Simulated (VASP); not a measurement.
## NdCd2 under changes of volume

One of the cells (30.730 Å³/atom); the others are scaled copies at fixed shape and fractional positions:

```
Nd Cd
1.0
     5.56048    0.00000    0.00000
    -2.78024    4.81551    0.00000
     0.00000    0.00000    3.44290
Nd Cd
1 2
Direct
  0.00000 0.00000 0.00000
  0.66667 0.33333 0.04850
  0.33333 0.66667 0.95150
```

The cell comes from a database or a generator and needn't be the stable form of this composition.

* Program: VASP 6.6.1
* Functional: PBE
* Potentials or basis: VASP PAW PBE potentials, release 64 (Nd, Cd)
* Cutoff: 520 eV
* k mesh: 6 × 6 × 8
* Occupations: fermi-dirac, width 0.05 eV
* Spin: collinear spin, ferromagnetic start
* Starting moments: [3.0, 0.0, 0.0] μB

```csv
volume (Å³/atom),energy over the lowest point (meV/atom),pressure (GPa),moment (μB per cell),largest force (eV/Å)
28.319,12.74,2.4,4.04,0.090
28.922,5.42,1.5,4.04,0.075
29.525,1.08,0.8,4.05,0.062
30.730,0.00,-0.4,4.06,0.038
31.332,?,?,?,?
31.935,7.11,-1.4,4.07,0.020
```

Question: What does the run at 31.332 Å³/atom give?

Answer: Energy over the lowest point 2.66 meV/atom; pressure -1.0 GPa; moment 4.06 μB per cell; largest force 0.029 eV/Å.

Worked out: A Birch-Murnaghan fit of order 3 (a polynomial in V^(-2/3)) to the other rows has its minimum at 30.26 Å³/atom with B0 = V·E''(V) = 30 GPa and B' = 5.4 at fixed shape and positions, which overstates the stiffness. It gives 2.65 meV/atom at 31.332 Å³/atom, against the run's 2.66, and -dE/dV = -1.0 GPa, against -1.0. A straight line through the other rows of the moment, of slope 0.00887 μB per Å³/atom, gives 4.06 μB, against the run's 4.06.

Energies are extrapolated to zero smearing.

Caveats: the magnetic or orbital state may not be the lowest; without U or exact exchange the f levels are misplaced, which can close gaps and shift moments and volumes.

Time and hardware: 6 timed runs behind this (PBE equation of state; inputs of 3 atoms) took 4.9 to 6.1 min of wall time each (median 5.4 min), on one MPI rank of Intel Xeon 6975P-C (Granite Rapids). Launch command: `mpirun -np 1 vasp_std > vasp.out`. The hosts were shared with other jobs, which can slow a run.
